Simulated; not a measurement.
Input and command of a calculation (plane waves; scalar-relativistic PAW potentials unless the input names others):

```yaml
crystal:
  lattice:
    - [4.1210432127, 0.0, -0.0047593325]
    - [-2.0605216064, 3.5689304923, 0.0023796662]
    - [-1.3761558601, 0.0, 2.1021017796]
  atoms:
    - { symbol: Cu, position: [0.3333333333, 0.6666666667, 0.0], spin: 2.0 }
    - { symbol: Cu, position: [0.0, 0.0, 0.0] }
    - { symbol: Cu, position: [0.6666666667, 0.3333333333, 0.0] }
basis:
  ecutwfc: 420
kpoints:
  mp_grid: { grid: [9, 9, 16] }
hamiltonian:
  xc: lda
scf:
  occupations: { method: gaussian, width: 0.1 }
  max_iter: 50
output:
  forces: true
  eigenvalues: true
  stress: true
```

```bash
dft run input.yaml --threads 4 --pin off --max-ram 8192MiB --backend cpu --events-out ev --progress --plain --runs-dir out
```

Problem. What is wrong with this input?

Solution. The program refuses it, because of a moment without spin polarisation (crystal.atoms[0].spin: not typed → 2.0). Without that key it is accepted.

Abridged log:
```
Error: inconsistent input (magnetization.spin_polarized): false but per-atom `spin:`, `per_species`, `initial_magnetization`, `magnetic_field`, or `spin_locking` is set
```